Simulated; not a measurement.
# HgSe (F-43m): a series of runs, part 2 of 2

The steps go on from the part before.

### Step 6. Molecular dynamics, revPBE

File run.py:

```python
import json

import ase.io
import numpy as np
from ase.calculators.calculator import CalculationFailed, Calculator
from ase.stress import full_3x3_to_voigt_6_stress
from ase.units import GPa
from ase.md.verlet import VelocityVerlet
from ase.md.velocitydistribution import MaxwellBoltzmannDistribution, Stationary
from ase.units import fs

import dft as az

class DftCalculator(Calculator):
    implemented_properties = ["energy", "free_energy", "forces", "stress", "magmom"]

    def calculate(self, atoms, properties, system_changes):
        super().calculate(atoms, properties, system_changes)
        structure = atoms.copy()
        structure.set_constraint()
        structure.set_momenta(None)
        structure.set_masses(None)
        outcome = (
            az.Crystal.from_ase(structure)
            .calculation()
            .basis(xc_grid=2)
            .kpoints(3, 3, 3)
            .functional("revpbe")
            .pseudopotentials(kind="paw")
            .scf(tolerance=1e-09)
            .occupations(method="fermi_dirac", width=0.05)
            .forces()
            .stress()
            .run(threads=2)
        )
        if not outcome.report["converged"]:
            raise CalculationFailed("SCF not converged")
        report = outcome.report
        self.results = {
            "free_energy": report["lagrangian_ev"],
            "energy": report["lagrangian_ev"],
            "forces": np.array(report["forces_ev_ang"]),
            "stress": -GPa * full_3x3_to_voigt_6_stress(report["stress_gpa"]),
            "magmom": report["magnetization_mub"],
        }

np.set_printoptions(precision=5, suppress=True, linewidth=110)
atoms = ase.io.read("HgSe.cif")
atoms.info.pop("occupancy", None)
atoms.calc = DftCalculator()
rng = np.random.default_rng(8397)
MaxwellBoltzmannDistribution(atoms, temperature_K=900, rng=rng)
Stationary(atoms)
dyn = VelocityVerlet(atoms, 2.0 * fs)
log = []

def show():
    e, k = atoms.get_potential_energy(), atoms.get_kinetic_energy()
    log.append([dyn.get_time() / fs, e, k, atoms.get_temperature()])
    print(f"t = {log[-1][0]:6.1f} fs  Epot = {e:.5f}  Ekin = {k:.5f}  Etot = {e + k:.5f} eV  T = {log[-1][3]:.1f} K")

dyn.attach(show)
dyn.run(15)
json.dump({"md": log}, open("results.json", "w"))
```

File HgSe.cif:

```cif
data_HgSe
_cell_length_a 6.07800000
_cell_length_b 6.07800000
_cell_length_c 6.07800000
_cell_angle_alpha 90.00000000
_cell_angle_beta 90.00000000
_cell_angle_gamma 90.00000000
_space_group_name_H-M_alt 'F-43m'
_space_group_name_Hall 'F -4 2 3'
_space_group_IT_number 216
loop_
_space_group_symop_operation_xyz
'x,y,z'
'y,-x,-z'
'-x,-y,z'
'-y,x,-z'
'x,-y,-z'
'y,x,z'
'-x,y,-z'
'-y,-x,z'
'z,x,y'
'-z,y,-x'
'z,-x,-y'
'-z,-y,x'
'-z,x,-y'
'z,y,x'
'-z,-x,y'
'z,-y,-x'
'y,z,x'
'-x,-z,y'
'-y,z,-x'
'x,-z,-y'
'-y,-z,x'
'x,z,y'
'y,-z,-x'
'-x,z,-y'
'x,y+1/2,z+1/2'
'y,-x+1/2,-z+1/2'
'-x,-y+1/2,z+1/2'
'-y,x+1/2,-z+1/2'
'x,-y+1/2,-z+1/2'
'y,x+1/2,z+1/2'
'-x,y+1/2,-z+1/2'
'-y,-x+1/2,z+1/2'
'z,x+1/2,y+1/2'
'-z,y+1/2,-x+1/2'
'z,-x+1/2,-y+1/2'
'-z,-y+1/2,x+1/2'
'-z,x+1/2,-y+1/2'
'z,y+1/2,x+1/2'
'-z,-x+1/2,y+1/2'
'z,-y+1/2,-x+1/2'
'y,z+1/2,x+1/2'
'-x,-z+1/2,y+1/2'
'-y,z+1/2,-x+1/2'
'x,-z+1/2,-y+1/2'
'-y,-z+1/2,x+1/2'
'x,z+1/2,y+1/2'
'y,-z+1/2,-x+1/2'
'-x,z+1/2,-y+1/2'
'x+1/2,y,z+1/2'
'y+1/2,-x,-z+1/2'
'-x+1/2,-y,z+1/2'
'-y+1/2,x,-z+1/2'
'x+1/2,-y,-z+1/2'
'y+1/2,x,z+1/2'
'-x+1/2,y,-z+1/2'
'-y+1/2,-x,z+1/2'
'z+1/2,x,y+1/2'
'-z+1/2,y,-x+1/2'
'z+1/2,-x,-y+1/2'
'-z+1/2,-y,x+1/2'
'-z+1/2,x,-y+1/2'
'z+1/2,y,x+1/2'
'-z+1/2,-x,y+1/2'
'z+1/2,-y,-x+1/2'
'y+1/2,z,x+1/2'
'-x+1/2,-z,y+1/2'
'-y+1/2,z,-x+1/2'
'x+1/2,-z,-y+1/2'
'-y+1/2,-z,x+1/2'
'x+1/2,z,y+1/2'
'y+1/2,-z,-x+1/2'
'-x+1/2,z,-y+1/2'
'x+1/2,y+1/2,z'
'y+1/2,-x+1/2,-z'
'-x+1/2,-y+1/2,z'
'-y+1/2,x+1/2,-z'
'x+1/2,-y+1/2,-z'
'y+1/2,x+1/2,z'
'-x+1/2,y+1/2,-z'
'-y+1/2,-x+1/2,z'
'z+1/2,x+1/2,y'
'-z+1/2,y+1/2,-x'
'z+1/2,-x+1/2,-y'
'-z+1/2,-y+1/2,x'
'-z+1/2,x+1/2,-y'
'z+1/2,y+1/2,x'
'-z+1/2,-x+1/2,y'
'z+1/2,-y+1/2,-x'
'y+1/2,z+1/2,x'
'-x+1/2,-z+1/2,y'
'-y+1/2,z+1/2,-x'
'x+1/2,-z+1/2,-y'
'-y+1/2,-z+1/2,x'
'x+1/2,z+1/2,y'
'y+1/2,-z+1/2,-x'
'-x+1/2,z+1/2,-y'
loop_
_atom_site_label
_atom_site_type_symbol
_atom_site_symmetry_multiplicity
_atom_site_Wyckoff_symbol
_atom_site_fract_x
_atom_site_fract_y
_atom_site_fract_z
_atom_site_occupancy
Hg1 Hg 4 a 0.0000000000 0.0000000000 0.0000000000 1
Se1 Se 4 c 0.2500000000 0.2500000000 0.2500000000 1
```

Potentials or basis: built-in PAW.

On the command line:

```console
$ python run.py
```

Wall time 3.3 min (2 threads of Arm Neoverse V2, shared host); peak memory 0.72 GiB.

The path:
| step | potential energy change (eV) | largest force (eV/Å) | pressure (GPa) | volume (Å³) |
| --- | --- | --- | --- | --- |
| 1 | 0.0000 | 0.0000 | 6.23 | 224.53 |
| 2 | 0.0014 | 0.0784 | 6.23 | 224.53 |
| 3 | 0.0056 | 0.1581 | 6.24 | 224.53 |
| 4 | 0.0127 | 0.2388 | 6.25 | 224.53 |
| 5 | 0.0225 | 0.3202 | 6.27 | 224.53 |
| 6 | 0.0350 | 0.4019 | 6.29 | 224.53 |
| 7 | 0.0500 | 0.4834 | 6.32 | 224.53 |
| 8 | 0.0674 | 0.5643 | 6.35 | 224.53 |
| 9 | 0.0869 | 0.6441 | 6.39 | 224.53 |
| 10 | 0.1082 | 0.7223 | 6.42 | 224.53 |
| 11 | 0.1310 | 0.7988 | 6.46 | 224.53 |
| 12 | 0.1548 | 0.8823 | 6.51 | 224.53 |
| 13 | 0.1794 | 0.9636 | 6.55 | 224.53 |
| 14 | 0.2041 | 1.0416 | 6.59 | 224.53 |
| 15 | 0.2286 | 1.1153 | 6.63 | 224.53 |
| 16 | 0.2524 | 1.1836 | 6.66 | 224.53 |

Caveat: the potentials were made for another functional, which shifts forces and pressure; the thresholds are loose for stress.

### Step 7. Summary

| task | level | potentials or basis | spin | cell | k mesh | cutoff (eV) | smearing | driver | conventional | md | temperature | timestep | gap on the mesh (eV) | pressure (GPa) | largest force (eV/Å) |
| --- | --- | --- | --- | --- | --- | --- | --- | --- | --- | --- | --- | --- | --- | --- | --- |
| single point | r2SCANh+D3(BJ)-ATM | built-in PAW polarizable | off | as given | 5 × 5 × 5 | 500 | cold 0.05 eV | - | - | - | - | - | none | 1.7 | - |
| electrostatic potential | LDA | JTH PAW LDA | collinear, random start | cell strained at random at fixed volume | 6 × 6 × 6 | 870 | fermi-dirac 0.1 eV | - | - | - | - | - | none | -0.1 | 0.18 |
| single point | r2SCAN | built-in PAW | SOC, no magnetisation | atoms moved at random, drawn with an rms of 0.02 Å | 6 × 6 × 6 | 500 | gaussian 0.01 eV | calculator | - | - | - | - | - | 2.4 | 0.09 |
| single point | r2SCAN | built-in PAW | SOC, no magnetisation | atoms moved at random, drawn with an rms of 0.02 Å | 6 × 6 × 6 | 500 | gaussian 0.01 eV | - | - | - | - | - | 0.01 | 2.4 | 0.09 |
| molecular dynamics | revPBE | built-in PAW | off | as given | 3 × 3 × 3 | 420 | fermi-dirac 0.05 eV | calculator | yes | VelocityVerlet | 900 | 2 | - | - | - |

Caveats: the PAW data sets come from PBE, with cores solved anew for the run's functional, which leaves a small shift of forces and pressure (some runs); the thresholds are loose for stress (some runs); pairwise dispersion overbinds metals, which lowers pressure and volume (some runs); the starting moments weren't kept (some runs); the PAW data sets were made with another functional, which shifts forces and pressure a little (some runs); the potentials were made for another functional, which shifts forces and pressure (some runs).

Absolute energies hang on the potentials; compare differences alone.
